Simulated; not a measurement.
Runs of the program on TiMo. Symmetry: Cmmm, No. 65, orthorhombic system. Conventional cell: a = 3.187 Å, b = 4.721 Å, c = 4.251 Å, α = 90.00°, β = 90.00°, γ = 90.00°. Mo (site symmetry mmm) is surrounded by 4 Ti at 2.66 Å and 4 Mo at 2.85 Å. Ti (site symmetry mmm) is surrounded by 4 Mo at 2.66 Å and 4 Ti at 2.85 Å. The cell comes from a database or a generator and needn't be the stable form of this composition.

```tsv
task	level	cutoff (eV)	pressure (GPa)	V0 of scaled cells (Å³/atom)	B0 (GPa)
equation of state	r2SCAN	-	-	(a)	183
equation of state	PBEsol	-	-	15.40	188
band structure	LDA	262	-11.4	-	-
band structure	PBEsol	262	(b)	-	-
```

Alike in all rows: potentials or basis all-electron LAPW, scalar-relativistic; no spin polarisation; cell as given; k mesh 10 × 10 × 6; smearing fermi-dirac 0.05 eV; basis error allowed 0.001 eV/atom.

Q: Fill in the values left out.

A: (a) 15.82; (b) -6.6.

Caveats: the cell was scaled at fixed shape and fractional positions, which overstates the stiffness of a crystal with free parameters, most of all of layers and chains (some runs).

Runs at the PBE level aren't shown here.

Timing: 4 timed runs behind this (inputs of 2 atoms) took 22 s to 2.5 min of wall time each, on one thread of Intel Xeon Platinum 8488C (Sapphire Rapids). Of these: LDA band structure, 22 s; r2SCAN equation of state, 2.5 min. The times give a sense of scale, and aren't a controlled comparison. The hosts were shared, and the program was a development build.
